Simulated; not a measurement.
# Equilibrium volume of SnP by functional

```cif
data_structure
_symmetry_space_group_name_H-M 'I4mm'
_symmetry_Int_Tables_number 107
_cell_length_a 3.8310
_cell_length_b 3.8310
_cell_length_c 5.9630
_cell_angle_alpha 90.000
_cell_angle_beta 90.000
_cell_angle_gamma 90.000
_cell_volume 87.52
loop_
_atom_site_label
_atom_site_type_symbol
_atom_site_symmetry_multiplicity
_atom_site_Wyckoff_symbol
_atom_site_fract_x
_atom_site_fract_y
_atom_site_fract_z
_atom_site_occupancy
Sn1 Sn 2 a 0.00000 0.00000 0.00000 1
P1 P 2 a 0.00000 0.00000 0.42800 1
```

The runs use the primitive cell with vectors (-1.915, 1.915, 2.982), (1.915, -1.915, 2.982), (1.915, 1.915, -2.982) Å, to which the k mesh refers.

The cell is COD entry 4343767, as deposited and not checked against the literature; nothing was relaxed.

No spin–orbit coupling, which matters for the heavy atoms here.

All-electron LAPW, scalar-relativistic.

The runs use a Γ-centred 13×13×13 k mesh, Fermi–Dirac smearing of 0.05 eV, basis error target 0.5 meV/atom, no spin polarisation.

With PBE, a Birch–Murnaghan fit over five volumes gives V0 = 22.84 Å³/atom, B0 = 67.4 GPa and B0′ = 4.83. At the listed cell (21.88 Å³/atom) the functionals give these pressures:

| functional | P (GPa) |
| --- | --- |
| PBE | 3.20 |
| LDA | -1.60 |
| PBEsol | -0.04 |
| r²SCAN | 1.63 |

(1) Taking the stiffness at this cell, B = B0 + B0′P = 82.9 GPa, to hold for all functionals, estimate each one's zero-pressure volume for this shape.

(2) A second LDA run at V/V(cell) = 1.04 gives -4.23 GPa. Use both LDA points to improve its estimate.

Results:

(1) Murnaghan's form from the cell, V0 = V (1 − B0′P/B)^(−1/B0′), gives LDA 21.48, PBEsol 21.87, r²SCAN 22.33 Å³/atom, against 22.84 for PBE; in length, LDA -2.0 %, PBEsol -1.4 %, r²SCAN -0.7 % from PBE. Each functional's own stiffness differs, by 20 to 30 % at times, and the shifts of volume are uncertain by as much.

(2) The mean modulus over that step is −ΔP/Δln V = 67 GPa. A Murnaghan curve with the same B0′ through both points has B0 = 81 GPa and V0 = 21.43 Å³/atom, which replaces the first estimate of 21.48.

Time and hardware: 9 timed runs behind this (inputs of 2 atoms) needed 62 to 91 s of wall time each (median 76 s), on one thread of Arm Neoverse V1 or Arm Neoverse V2. Launch command: `dft run input.yaml --threads 1 --pin off --max-ram 2048MiB --backend cpu --events-out ev --progress --plain --runs-dir out`. The hosts were shared, so the times are rough. The program was a development build.
